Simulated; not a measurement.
Runs of the program on EuZn2Sb2. Symmetry: P-3m1, No. 164, trigonal system. Conventional cell: a = 4.511 Å, b = 4.511 Å, c = 7.523 Å, α = 90.00°, β = 90.00°, γ = 120.00°. Eu (site symmetry -3m) has 6 Sb at 3.29 Å and 6 Zn at 3.77 Å as nearest neighbours. Around Sb (site symmetry 3m) lie 4 Zn at 2.70 to 2.79 Å. Zn (site symmetry 3m) has 4 Sb at 2.70 to 2.79 Å as nearest neighbours. The cell is a database's computed one.

| level | gap on the mesh (eV) | pressure (GPa) | moment (μB) | relaxed volume (Å³/atom) |
| --- | --- | --- | --- | --- |
| r2SCAN+rVV10 | none | 0.0 | 6.96 | (a) |
| r2SCAN+D4 | none | 0.0 | 6.96 | 26.02 |
| r2SCAN | none | 0.0 | 6.96 | (b) |
| r2SCAN+D3(BJ)-ATM | none | 0.0 | 6.96 | 25.94 |
| r2SCAN+D3(BJ) | none | 0.0 | 6.96 | 25.80 |

Alike in all rows: task relaxation of cell and atoms; potentials or basis built-in PAW; spin collinear, ferromagnetic start; cell relaxed; k mesh 7 × 7 × 4; cutoff (eV) 500; smearing fermi-dirac 0.05 eV.

Task: Estimate the missing entries.

Result: (a) 25.89; (b) 26.39.

Caveats: the magnetic or orbital state may not be the lowest; the plane-wave basis is chosen anew once the cell has moved, so the energies of steps on either side of that aren't comparable; spin-orbit coupling is left out, which moves the levels of the heavy elements; a cell with one magnetic atom can't hold antiferromagnetic order, which such compounds often take; without U or exact exchange the f levels are misplaced, which can close gaps and shift moments and volumes; the PAW data sets come from PBE, with cores solved anew for the run's functional, which leaves a small shift of forces and pressure; pairwise dispersion overbinds metals, which lowers pressure and volume (some runs).

A k mesh can miss the band edges, and the runs leave out spin-orbit coupling on Eu, Sb.

A gap of «none» marks a metal or a gap under the smearing width.

Timing: 5 timed runs behind this (inputs of 5 atoms) needed 73 to 99 s of wall time each (median 81 s), on 2 threads of Intel Xeon 6975P-C (Granite Rapids). For example: r2SCAN cell relaxation, 73 s; r2SCAN+D3(BJ) cell relaxation, 77 s; r2SCAN+D4 cell relaxation, 93 s. Launch command: `dft run input.yaml --threads 2 --pin off --max-ram 5632MiB --backend cpu --events-out ev --progress --plain --runs-dir out`. This isn't a like-for-like benchmark. The hosts were shared, and the program was a development build.
